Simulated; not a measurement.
## Does relaxation matter for the field gradients of B6H10N?

Start: a Materials Project structure (computed, not necessarily an observed phase), atoms as given.

Space group Fm-3 (No. 202); a = 10.8470 Å.

```
site  Wyckoff  site symmetry       x       y       z
   B      48h            m..  0.5000  0.3673  0.4184
 H13      32f            .3.  0.8046  0.1954  0.6954
 H21      48h            m..  0.5000  0.2727  0.3614
   N       8c            23.  0.7500  0.2500  0.7500
```

One atom of each set is listed; the run and its k-mesh use a cell of 34 atoms with edges of 7.67, 7.67, 7.67 Å.

All values are calculated (DFT, PBE, plane waves and PAW, scalar-relativistic, 420 eV cutoff, Γ-centred 6×6×6 k-points, Fermi–Dirac smearing 0.05 eV), not measured.

The largest force at the start is 0.31 eV/Å. Relaxing the ions at fixed cell moves them by 0.008 Å at most (atom 16, H) and 0.005 Å rms.

```
site  moved (Å)                 first shell before                  first shell after  V_zz before (10²¹ V/m²)  η before
   B      0.001  1 H at 1.20 Å, 5 B at 1.77–1.78 Å  1 H at 1.20 Å, 5 B at 1.77–1.78 Å                    -0.81      0.12
 H13      0.008                      1 N at 1.03 Å                      1 N at 1.03 Å                     3.14      0.00
 H21      0.006                      1 B at 1.20 Å                      1 B at 1.20 Å                     1.96      0.05
```

Problem. How do the gradients change?

Solution. 

```tsv
site	V_zz after	η after	change of V_zz
B	-0.80	0.12	+0.01
H13	2.98	0.00	-0.16
H21	1.91	0.05	-0.05
```

The largest change of V_zz is on H13, from 3.14 to 2.98. In per cent, |V_zz| changes by -1 on B, -5 to -2 on H (all sites that start above 0.5). Sites without a gradient aren't listed.

The lattice is static: at room temperature ammonium may turn and average the couplings of its hydrogen.

Cost: of two timed runs behind this (inputs of 34 atoms), the shorter needed 37 s of wall time and the longer 72 s, on one thread of Arm Neoverse V2. Launch command: `dft run input.yaml --threads 1 --pin off --max-ram 2560MiB --backend cpu --events-out ev --progress --plain --runs-dir out`. The hosts were shared with other jobs. The program was a development build.
